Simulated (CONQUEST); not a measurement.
The system is SnPd.

```
Sn Pd
1.0
     4.00620    0.00000    0.00000
     0.00000    6.00460    0.00000
     0.00000    0.00000    6.50183
Sn Pd
4 4
Cartesian
  1.0016 4.1599 5.8951
  3.0047 1.8447 0.6067
  1.0016 1.1576 3.8576
  3.0047 4.8470 2.6442
  1.0016 3.0550 1.9907
  3.0047 2.9496 4.5111
  1.0016 0.0527 1.2602
  3.0047 5.9519 5.2416
```

The cell is a database's computed one.

| Property | Result |
| --- | --- |
| Program | CONQUEST 1.3 |
| Task | single point |
| Functional | PBEsol |
| Potentials or basis | PseudoDojo NC PBEsol, DZP, grid cutoff 120 Ha |
| k mesh | 7 × 5 × 4 |
| Occupations | fermi-dirac, width 0.05 eV |
| Spin | no spin polarisation |

On this cell: pressure -1.0 GPa; largest force 0.128 eV/Å; band gap on the k mesh none (metal or under the smearing width).

The same run follows on a disturbed copy (atoms moved at random, drawn with an rms of 0.05 Å):

```
CELL_PARAMETERS angstrom
4.00620 0.00000 0.00000
0.00000 6.00460 0.00000
0.00000 0.00000 6.50183
ATOMIC_POSITIONS crystal
Sn 0.25779 0.68661 0.90312
Sn 0.75670 0.30777 0.09369
Sn 0.25104 0.18424 0.57954
Sn 0.75368 0.79592 0.41649
Pd 0.25162 0.51157 0.30849
Pd 0.75163 0.48957 0.68958
Pd 0.25883 0.01005 0.20175
Pd 0.75142 0.99392 0.80398
```

Question: What changes?

Answer: The energy (extrapolated to zero smearing) moves by +16.0 meV/atom; pressure -0.4 GPa; largest force 1.053 eV/Å; band gap on the k mesh none (metal or under the smearing width).

Forces on the atoms (eV/Å):
```
Sn  -0.173  0.411  0.252
Sn  -0.061 -0.154 -0.018
Sn   0.022  0.239  0.805
Sn   0.027  0.679 -0.804
Pd   0.080 -0.021 -0.127
Pd   0.087 -0.657  0.331
Pd  -0.075 -0.355 -0.659
Pd   0.054 -0.156  0.229
```

Stress tensor (GPa, compression positive):
```
-1.60 -0.02 -0.04
-0.02  0.04 -0.43
-0.04 -0.43  0.38
```

Caveats: the basis of atomic orbitals isn't converged, which shifts pressures, moduli and gaps.

Time and hardware: of two timed runs behind this (PBEsol single point), the shorter needed 2.4 min of wall time and the longer 3.5 min, on one thread of Intel Xeon Platinum 8375C (Ice Lake). Launch command: `OMP_NUM_THREADS=1 Conquest`. The hosts were shared with other jobs.
